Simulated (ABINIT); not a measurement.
## CaF2 (Fluorite): single point with PBE-EpsX

The system is CaF2 (Fluorite).

```xyz
3
Lattice="0.0000 2.7310 2.7310 2.7310 0.0000 2.7310 2.7310 2.7310 0.0000" Properties=species:S:1:pos:R:3 pbc="T T T"
Ca    0.0000    0.0000    0.0000
F     4.0965    4.0965    4.0965
F     1.3655    1.3655    1.3655
```

```yaml
Program: ABINIT 10.8.3 (patched build)
Task: single point
Functional: PBE-EpsX
Potentials_or_basis: SPMS NC PBE v1.0
Cutoff: 952 eV
k_mesh: 6 × 6 × 6
Occupations: fermi-dirac, width 0.05 eV
Spin: no spin polarisation
```

- Band gap on the k mesh: 12.26 eV, indirect (least direct gap 12.55 eV)
- Valence electrons inside the program's atomic spheres: Ca 7.55; F 7.13

Levels at points of the mesh, in eV from the valence-band top:
```tsv
k point	band 9	band 10	band 11	band 12	band 13	band 14	band 15	band 16
(0.00, 0.00, 0.00)	-2.27	-0.28	-0.28	-0.28	12.26	15.08	15.08	17.50
(0.50, 0.00, 0.00)	-1.41	-1.33	-0.93	-0.93	15.32	15.32	15.69	15.79
(0.50, 0.50, 0.00)	-1.82	-0.38	-0.38	0.00	13.56	15.48	16.23	17.11
```

It took 26 min on 4 MPI ranks on Arm Neoverse V2, with other jobs on the host, peak memory 0.44 GiB a rank.

Caveat: exact exchange is summed on a coarse mesh, which widens gaps by tenths of an eV. A k mesh can miss the band edges.
